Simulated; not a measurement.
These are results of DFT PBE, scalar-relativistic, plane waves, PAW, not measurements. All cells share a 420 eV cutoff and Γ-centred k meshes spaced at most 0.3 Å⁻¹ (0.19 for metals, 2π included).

Temperature and zero-point effects are left out. Only the structures computed here compete, so a lower one can exist. The k mesh leaves about 4 meV/atom of noise in metals. Weakly bound directions are ill-defined at this level, which has no dispersion term (ZrSe3 P2_1/m). No run is spin-polarised.

5 distinct structures were compared, and 2 of them are shown here.

(1) Order these relaxed structures of ZrSe3 by energy, lowest first, with the energy over the lowest of them.
A.

```xyz
8
Lattice="5.4040 0.0000 0.0000 0.0000 5.4040 0.0000 0.0000 0.0000 5.4040" Properties=species:S:1:pos:R:3 pbc="T T T"
Zr    0.0000    0.0000    0.0000
Zr    2.7020    2.7020    2.7020
Se    0.0000    2.7020    1.3510
Se    0.0000    2.7020    4.0530
Se    1.3510    0.0000    2.7020
Se    4.0530    0.0000    2.7020
Se    2.7020    4.0530    0.0000
Se    2.7020    1.3510    0.0000
```

B.

```xyz
8
Lattice="5.4826 0.0000 0.0000 0.0000 3.7807 0.0000 -1.2494 0.0000 10.1900" Properties=species:S:1:pos:R:3 pbc="T T T"
Zr    3.4864    0.9452    3.6127
Zr    0.7468    2.8355    6.5773
Se    4.6728    2.8355    1.9823
Se   -0.4397    0.9452    8.2077
Se    2.2992    2.8355    1.9827
Se    1.9340    0.9452    8.2073
Se    3.4875    2.8355    5.6103
Se    0.7457    0.9452    4.5798
```

## Answers

(1) B (0 meV/atom), A (389 meV/atom).

Cost: 7 of the runs behind this (PBE cell relaxation; inputs of 2 to 8 atoms) needed 29 s to 8 min of wall time each (median 93 s), on one thread of Intel Xeon 6975P-C (Granite Rapids) or Intel Xeon Platinum 8259CL (Skylake/Cascade Lake), where recorded. Launch command of the longest: `dft run input.yaml --threads 1 --pin off --max-ram 2560MiB --backend cpu --events-out ev --progress --plain --runs-dir out`. Some hosts were shared with other jobs. The program was a development build.
